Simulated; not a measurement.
# ScF3: the effect of functional

Crystal: ScF3.

```
Sc F
1.0
     4.09115    0.00000    0.00000
     0.00000    4.09115    0.00000
     0.00000    0.00000    4.09115
Sc F
1 3
Direct
  0.00000 0.00000 0.00000
  0.00000 0.00000 0.50000
  0.00000 0.50000 0.00000
  0.50000 0.00000 0.00000
```

The cell isn't the ideal one: volume scaled by 1.06.

Alike in all runs:

| Item | Value |
| --- | --- |
| Program | unnamed code |
| Task | single point |
| Potentials or basis | all-electron LAPW, scalar-relativistic |
| Basis error allowed | 0.002 eV/atom |
| k mesh | 7 × 7 × 7 |
| Occupations | fermi-dirac, width 0.05 eV |
| Spin | no spin polarisation |

Task: One run gave: gap on the mesh 6.02 eV; pressure -4.5 GPa. Which functional did it use?
A. PBEsol
B. r2SCAN
C. LDA

Result: A.

```tsv
functional	cutoff	gap on the mesh (eV)	pressure (GPa)
LDA	341 eV (chosen from the basis error)	5.94	-7.7
PBEsol	342 eV (chosen from the basis error)	6.02	-4.5
r2SCAN	341 eV (chosen from the basis error)	6.76	-4.1
```

Caveats: an odd mesh through Γ misses points on the zone boundary, where band edges often lie.

Wall-clock times with 4 atoms in the input: PBEsol single point, 8 s; LDA single point, 8.4 s; r2SCAN single point, 11 s. They ran on 2 threads of Arm Neoverse V1. Each time covers all that its run computed. The hosts were shared with other jobs. The program was a development build.
